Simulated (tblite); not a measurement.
Settings test, tblite on ScCuO2

Simulated with tblite 0.8.0. This is a test of settings. The cell began as a measured structure and was relaxed with r2SCAN in plane waves (unnamed code). All runs are without spin polarisation.

Space group R-3m (No. 166), trigonal; a = 3.216 Å, c = 17.031 Å in the conventional setting, 12.71 Å³ an atom. Sc has 6 O at 2.12 Å; Cu has 2 O at 1.82 Å; O has 1 Cu at 1.82 Å and 3 Sc at 2.12 Å.

The base run uses GFN1-xTB on a cluster of 108 atoms.

```python
import json
from ase import Atoms
from ase.build import make_supercell
from ase.units import Bohr, GPa, Hartree
from tblite.interface import Calculator

atoms = Atoms(['Sc', 'Cu', 'O', 'O'],
              cell=[[1.60793, 0.928339, 5.676867], [-1.60793, 0.928339, 5.676867], [-0.0, -1.856678, 5.676867]],
              scaled_positions=[[0.5, 0.5, 0.5], [-0.0, -0.0, -0.0], [0.10696, 0.10696, 0.10696], [0.89304, 0.89304, 0.89304]],
              pbc=True)
cluster = make_supercell(atoms, [[3, -3, 0], [0, 3, -3], [1, 1, 1]])
calc = Calculator('GFN1-xTB', cluster.numbers, cluster.positions / Bohr, lattice=cluster.cell[:] / Bohr, periodic=cluster.pbc)
calc.set('temperature', 0.02 / Hartree)
calc.set('max-iter', 150)
res = calc.singlepoint()
levels = res.get('orbital-energies') * Hartree
nv = round(res.get('orbital-occupations').sum() / 2)
cells = len(cluster) // len(atoms)
out = {'energy_per_cell': res.get('energy') * Hartree / cells, 'homo': levels[nv - 1], 'lumo': levels[nv],
       'stress': (-res.get('virial') * Hartree / cluster.get_volume() / GPa).tolist(), 'charges': res.get('charges')[:len(atoms)].tolist(), 'electrons': 2 * nv / cells}
json.dump(out, open('results.json', 'w'))
for key, value in out.items():
    print(key, value)
```

Command: `python run.py`. It took 11 s on 1 thread of Arm Neoverse V1 (shared host), peak memory 0.16 GiB.

It converged with a gap of 0.34 eV and a pressure of 1.97 GPa (positive in compression). xTB was fitted to molecules, so gaps, charges and pressures of solids can be far off.

Each further run moved one setting: method (Hamiltonian); temperature (electronic temperature in eV); mixer-damping (damping of the charge mixer); cluster (size of the cluster in conventional cells). Changes are from the base run, which isn't itself converged in every setting; energies of another Hamiltonian, functional, basis or charge aren't compared, and those at a high electronic temperature are mostly its entropy term.

```tsv
setting	how it ended	gap change (eV)	energy change (meV/atom)	pressure change (GPa)	time (s)
method = IPEA1-xTB	converged	0.57	–	-3.92	10
temperature = 0.1	converged	0.01	-4.7	0.08	13
mixer-damping = 0.7	converged	0.00	0.0	0.00	12
cluster = 1x1x1 (poor on purpose)	converged	0.95	-392.0	-15.37	1.3
```

mixer-damping = 0.7 changes nothing that matters here.
